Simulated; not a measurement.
NaRhO$_{2}$

```xyz
4
Lattice="1.5587 0.8999 5.0917 -1.5587 0.8999 5.0917 0.0000 -1.7998 5.0917" Properties=species:S:1:pos:R:3 pbc="T T T"
Na    0.0000    0.0000    0.0000
Rh    0.0000    0.0000    7.6375
O     0.0000    0.0000   11.6994
O     0.0000    0.0000    3.5756
```

Atom numbers follow the list: Na1, Rh2, O3, O4.

Structure from Materials Project entry mp-8830 (possibly hypothetical), not relaxed further.

Methods: DFT, r2SCAN, all-electron LAPW, scalar-relativistic; DFT, r2SCAN, PAW with the program's default frozen-core files, scalar-relativistic; DFT, r2SCAN, all-electron PAW with datasets made for the crystal, scalar-relativistic.

For LAPW: a Γ-centred 9×9×9 k mesh, Fermi–Dirac smearing of 0.03 eV, basis error target 1 meV/atom, no spin polarisation. PAW takes a cutoff of 500 eV at this cell (files made with PBE, cores remade for this functional). The crystal-made all-electron datasets (AE datasets) take a cutoff of 440 eV at this cell. The runs share mesh, smearing and spin set-up. Values come from LAPW unless marked.

No spin–orbit coupling: at heavy atoms the gradients can be off by tens of per cent for that reason.

```yaml
Largest_force: 0.090 eV/Å on O3
Band_gap: 1.81 eV
Smallest_direct_gap_on_the_path: 2.08 eV
Bader_charges_from_the_PAW_run: Na1 +0.87, Rh2 +1.28, O3 -1.08 e
Löwdin_charges_with_0.12_e_of_the_cell_spilling_out_of_the_atomic_basis_so_their_sizes_and_signs_hang_on_that_basis: Na1 0.75, Rh2 1.02, O3 -0.82 e
Volume_per_atom: 10.71 Å³
```

(1) Predict this quantity. Pressure at this cell.

(2) Predict this quantity. Field gradients Vzz (crystal-made datasets).

(3) Give the computed value. Stress xx, yy, zz (compression positive).

Answers

(1) -0.25 GPa.

(2) Na1 -0.45 (η = 0.00), Rh2 -0.07 (η = 0.00), O3 -4.29 (η = 0.00) in 10²¹ V/m².

(3) -0.40, -0.40, 0.05 GPa.

Time and hardware: 3 timed runs behind this (inputs of 4 atoms) took 28 to 53 s of wall time each, on one thread of Intel Xeon Platinum 8488C (Sapphire Rapids). Launch command: `dft run input.yaml --threads 1 --pin off --max-ram 4096MiB --backend cpu --events-out ev --progress --plain --runs-dir out`. The hosts were shared with other jobs. The program was a development build.
